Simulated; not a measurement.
# OsSe2, single point

System: OsSe2, an experimental structure (space group Pa-3); the cell holds 12 atoms. Source: COD entry 9012407; the sample's temperature and pressure aren't taken into account, and it need not be the stable phase.

The calculation used DFT, PBE+U, PAW, plane waves, scalar-relativistic (development build ahead of 0.2.0).

The input:

```yaml
crystal:
  lattice:
    - [5.946, 0.0, 0.0]
    - [0.0, 5.946, 0.0]
    - [0.0, 0.0, 5.946]
  atoms:
    - { symbol: Os, position: [0.0, 0.0, 0.0], spin: 3.0 }
    - { symbol: Os, position: [0.5, 0.0, 0.5], spin: 3.0 }
    - { symbol: Os, position: [0.5, 0.5, 0.0], spin: 3.0 }
    - { symbol: Os, position: [0.0, 0.5, 0.5], spin: 3.0 }
    - { symbol: Se, position: [0.382, 0.382, 0.382] }
    - { symbol: Se, position: [0.118, 0.618, 0.882] }
    - { symbol: Se, position: [0.882, 0.118, 0.618] }
    - { symbol: Se, position: [0.618, 0.882, 0.118] }
    - { symbol: Se, position: [0.618, 0.618, 0.618] }
    - { symbol: Se, position: [0.882, 0.382, 0.118] }
    - { symbol: Se, position: [0.118, 0.882, 0.382] }
    - { symbol: Se, position: [0.382, 0.118, 0.882] }
magnetization:
  spin_polarized: true
hamiltonian:
  xc: pbe
  pseudopotentials: { kind: paw }
  hubbard: { sites: [{ species: Os, l: d, u_eff: 3.1 }] }
basis:
  ecutwfc: 420
kpoints:
  mp_grid: { grid: [3, 3, 3] }
scf:
  occupations: { method: gaussian, width: 0.05 }
  lower_state_search: "off"
output:
  forces: true
  stress: true
```

Command:
```sh
dft run input.yaml --threads 4 --pin off --max-ram 9216MiB --backend cpu --events-out ev --progress --plain --runs-dir out
```

Program output, abridged:

```
Os: projections on atomic orbitals take those of the free atom [Kr 4d10 4f14] 5s2 5p6 5d6 6s2, of charge +0.00 (hamiltonian.pseudopotentials.projection_atoms); the dataset's partial waves leave at most 7.8e-5 of an orbital's norm unspanned inside its sphere
Se: projections on atomic orbitals take those of the free atom [Ar] 3d10 4s2 4p4, of charge +0.00 (hamiltonian.pseudopotentials.projection_atoms); the dataset's partial waves leave at most 2.3e-6 of an orbital's norm unspanned inside its sphere
Pseudopotentials: kind: paw
Pseudopotential: Os, paw, valence charge 16, recommended cutoff 420 eV (normal), Os.paw
Pseudopotential: Se, paw, valence charge 16, recommended cutoff 420 eV (normal), Se.paw
Functional definition: PBE
Crystal: 12 atoms, lattice volume = 210.220 Å³
Basis set: ecut = 420 eV, 4067 PW (Γ), exchange–correlation on 80×80×80 points (8 copies of the dense FFT grid, shifted against one another)
Bands: 123, of which v1, the nominal top of the filled ones, is band 96 counted from 1 (95 counted from 0)
Symmetry: 24 space group operations
Space group: Pa-3 (ITA 205), of the structure as read, at distance tolerance 5.9e-5 Å
Magnetic group: BNS 205.33 (UNI 1535), of the structure as read, at distance tolerance 5.9e-5 Å
k-points: 4 of 27
Non-local potential: Os, projectors of the file, l = 0: 3, l = 1: 2, l = 2: 2, l = 3: 1
Non-local potential: Se, projectors of the file, l = 0: 2, l = 1: 2, l = 2: 3, l = 3: 1
Initial density: superposition of atomic densities (chi_scale 0.1, normalization cell)
Starting moments: Σ|m| = 12 μB on 4 of 12 sites
Initial wavefunctions: pseudopotential atomic-orbital guess
Functional: x = pbe(κ = 0.804, μ = 0.2195149727645171), c = pbe(β = 0.06672455060314922)
SCF iter   1: F=—  HF=-89273.614392 eV  |F-HF|=—  |Δ(HF+E_count)|=         —  Δρ=6.82e-2 (↑4.35e-2 ↓6.82e-2)  dr2=9.78e0  dr2_m=4.69e0  M=0.673 μB ∫|m|=5.613 μB  β_m=0.30  ethr=3.10e-3  ⟨swp⟩=5.6  Hψ=3357  notcnv=0  defer=10
preconditioner: auto → Kerker (q_TF=auto, 2.687 Å⁻¹)  [metal: Δε(μ)=0.056 eV  Ē_g=11.295 eV  σ=0.050 eV  W_gap=0.49  n_scr=80 (ndim 8)  ℏωp=22.9 eV  f_vac=0.000  D(μ)=6.40/eV (n_scr^D=32)]
spin=Collinear: Kerker preconditioning applied to the charge; magnetization (m = ρ↑ − ρ↓) channel mixes plain (no charge-response kernel on spin).
SCF iter   2: F=—  HF=-89275.863093 eV  |F-HF|=—  |Δ(HF+E_count)|=    2.25e0  Δρ=6.22e-2 (↑4.61e-2 ↓6.22e-2)  dr2=4.80e0  dr2_m=4.87e0  M=0.443 μB ∫|m|=5.212 μB  β_m=0.30  ethr=3.10e-3  ⟨swp⟩=2.0  Hψ=1189  notcnv=0  defer=145
Mixer restart at iter 2: flushing history
spin-set hold released at iteration 2 (the charge has settled, or the pull on large starting moments outlasts its swing): the magnetisation degrees of freedom join the quasi-Newton model from the next iteration; the mixer history was flushed
SCF iter   3: F=—  HF=-89278.546911 eV  |F-HF|=—  |Δ(HF+E_count)|=    2.68e0  Δρ=4.88e-2 (↑3.82e-2 ↓4.88e-2)  dr2=2.80e0  dr2_m=3.10e0  M=0.000 μB ∫|m|=4.161 μB  β_m=0.60  ethr=2.50e-3  ⟨swp⟩=1.5  Hψ=953  notcnv=0  defer=147
SCF iter   4: F=—  HF=-89282.420142 eV  |F-HF|=—  |Δ(HF+E_count)|=    3.87e0  Δρ=7.74e-3 (↑7.74e-3 ↓4.75e-3)  dr2=9.63e-2  dr2_m=5.26e-2  M=0.000 μB ∫|m|=0.680 μB  β_m=0.77  ethr=1.46e-3  ⟨swp⟩=2.4  Hψ=1330  notcnv=0  defer=150
SCF iter   5: F=—  HF=-89282.496020 eV  |F-HF|=—  |Δ(HF+E_count)|=   7.59e-2  Δρ=3.92e-3 (↑3.29e-3 ↓3.92e-3)  dr2=2.99e-2  dr2_m=1.97e-2  M=0.000 μB ∫|m|=0.460 μB  β_m=0.86  ethr=5.01e-5  ⟨swp⟩=2.0  Hψ=1309  notcnv=0  defer=150
SCF iter   6: F=—  HF=-89282.528284 eV  |F-HF|=—  |Δ(HF+E_count)|=   3.23e-2  Δρ=6.52e-4 (↑4.99e-4 ↓6.52e-4)  dr2=1.73e-3  dr2_m=2.12e-4  M=0.000 μB ∫|m|=0.024 μB  β_m=0.93  ethr=1.56e-5  ⟨swp⟩=2.0  Hψ=1187  notcnv=0  defer=150
SCF iter   7: F=—  HF=-89282.529389 eV  |F-HF|=—  |Δ(HF+E_count)|=   1.11e-3  Δρ=1.78e-4 (↑1.36e-4 ↓1.78e-4)  dr2=3.03e-4  dr2_m=4.50e-6  M=0.000 μB ∫|m|=0.006 μB  β_m=0.96  ethr=9.03e-7  ⟨swp⟩=2.0  Hψ=1154  notcnv=0  defer=150
SCF iter   8: F=—  HF=-89282.529410 eV  |F-HF|=—  |Δ(HF+E_count)|=   2.09e-5  Δρ=4.70e-5 (↑4.70e-5 ↓4.32e-5)  dr2=1.19e-5  dr2_m=1.80e-6  M=0.000 μB ∫|m|=0.004 μB  β_m=0.98  ethr=1.58e-7  ⟨swp⟩=2.0  Hψ=1114  notcnv=0  defer=150
SCF iter   9: F=—  HF=-89282.529430 eV  |F-HF|=—  |Δ(HF+E_count)|=   1.95e-5  Δρ=1.75e-5 (↑1.75e-5 ↓1.36e-5)  dr2=2.46e-6  dr2_m=8.12e-8  M=0.000 μB ∫|m|=0.001 μB  β_m=0.89  ethr=6.19e-9  ⟨swp⟩=2.0  Hψ=1625  notcnv=0  defer=150
SCF iter  10: F=—  HF=-89282.529429 eV  |F-HF|=—  |Δ(HF+E_count)|=   7.99e-7  Δρ=7.51e-6 (↑4.96e-6 ↓7.51e-6)  dr2=2.78e-7  dr2_m=2.56e-8  M=0.000 μB ∫|m|=0.001 μB  β_m=0.93  ethr=1.28e-9  ⟨swp⟩=2.0  Hψ=1570  notcnv=0  defer=150
iter 11 did not close the SCF: its close was put off for a magnetic moment that had not settled (scf_convergence_deferred on its scf_iter line)
SCF iter  11: F=-89282.529429 eV  HF=-89282.529429 eV  |F-HF|=5.52e-9  |Δ(HF+E_count)|=   8.92e-8  Δρ=1.85e-6 (↑1.30e-6 ↓1.85e-6)  dr2=1.64e-8  dr2_m=1.70e-9  M=0.000 μB ∫|m|=0.000 μB  β_m=0.96  ethr=5.21e-11  ⟨swp⟩=3.8  Hψ=2803  notcnv=0
SCF iter  12: F=-89282.529429 eV  HF=-89282.529429 eV  |F-HF|=2.62e-10  |Δ(HF+E_count)|=   1.01e-8  Δρ=3.29e-7 (↑2.90e-7 ↓3.29e-7)  dr2=5.98e-10  dr2_m=4.84e-11  M=0.000 μB ∫|m|=0.000 μB  ethr=8.54e-12  ⟨swp⟩=1.4  Hψ=2182  notcnv=0
WARN: the starting moments were not kept: the SCF closed with an absolute magnetisation of 1.9e-5 μB, where they sum to 12 μB in size (4 sites). That is at most 0.1 of that sum. Measured as dr2_m measures the in/out step, that magnetisation stands 1.7e-11 eV from none, at or under the dr2_threshold of 1.0e-7 eV: it is no larger than a step whose dr2_m would equal this threshold. The system may hold no moment; this SCF shows only that its start led to no more than that. [...]
SCF 1 converged in 12 iterations: F = -89282.529429 eV  dr2 = 5.98e-10
  greatest PAW one-centre occupation: 1.000 electrons in one spin orbital (limit 2), on the Se atom at site 9 (counted from 0), in its partial waves of l = 2
SCF converged after 12 iterations
Magnetization: 0.0000 μB (96.0000 up, 96.0000 down)
Absolute magnetization: 0.0000 μB (∫|ρ↑−ρ↓|, with the PAW one-centre terms)
Spin contamination: 0.0000 ħ² per cell (⟨S²⟩ above its minimum at these occupations)
Per-site moments (μB) at R_I (Å): [(7.1626e-7, 1.0224), (7.1626e-7, 1.0224), (7.1626e-7, 1.0224), (7.1626e-7, 1.0224), (8.3716e-8, 1.0025), (8.3716e-8, 1.0025), (8.3716e-8, 1.0025), (8.3716e-8, 1.0025), (8.3716e-8, 1.0025), (8.3716e-8, 1.0025), (8.3716e-8, 1.0025), (8.3716e-8, 1.0025)]
Free energy (F): -89282.529429 eV
Harris-Foulkes:  -89282.529429 eV  (|F-HF|=2.62e-10)
Internal energy: -89282.529429 eV  (E = F + TS)
E sigma→0 (E₀):  -89282.529429 eV
Fermi energy:    15.038859 eV
--- Per-component energies (eV) ---
  E_band       = -3105.802611
  E_kinetic    = 3230.507444
  E_local      = -20675.802575  (includes V_loc(G=0)·N_el)
  E_nonlocal   = -4758.818013
  E_hartree    = 10084.728290
  E_xc         = -1908.696897
  E_vxc        = -1933.588244  (∫ρ·V_xc dr)
  E_hubbard    = 9.608841  (on-site DFT+U / exact-exchange correction)
  E_vhub       = -26.024529  (the Hubbard potential's part of the band-sum identity)
  E_paw        = -51352.858427  (= ΣΔE_a)
  E_vpaw       = 888.471487  (= ΣTr[D̂ρ^β])
  E_aug_tail   = -0.004906  (compensation charges beyond the density's cutoff)
  E_ewald      = -23911.193186
  E_smearing   = -0.000000  (= −TS)
  E_closure    = 0.000000  (closes the sum)
  Σ components = -89282.529429   (vs F -89282.529429, Δ=0.00e0)
--- Forces (eV/Å), atoms counted from 1 ---
  atom   1  Os     0.00000000    -0.00000000     0.00000000
  atom   2  Os     0.00000000    -0.00000000    -0.00000000
  atom   3  Os     0.00000000    -0.00000000     0.00000000
  atom   4  Os     0.00000000    -0.00000000    -0.00000000
  atom   5  Se    -0.09142311    -0.09142311    -0.09142311
  atom   6  Se     0.09142311     0.09142311    -0.09142311
  atom   7  Se    -0.09142311     0.09142311     0.09142311
  atom   8  Se     0.09142311    -0.09142311     0.09142311
  atom   9  Se     0.09142311     0.09142311     0.09142311
  atom  10  Se    -0.09142311    -0.09142311     0.09142311
  atom  11  Se     0.09142311    -0.09142311    -0.09142311
  atom  12  Se    -0.09142311     0.09142311    -0.09142311
  max |Σ_I F_I| component: 6.94e-17 eV/Å
--- Stress (GPa, compression-positive) ---
        6.038117       0.000000       0.000000
        0.000000       6.038117       0.000000
        0.000000       0.000000       6.038117
  P = ⅓ Tr σ = 6.0381 GPa (60.381 kbar)
```

The program warns that the starting moments weren't kept.

The run took 3.1 s on 4 threads of Intel(R) Xeon(R) Platinum 8488C (Sapphire Rapids), with other jobs on the host, peak memory 0.87 GiB.
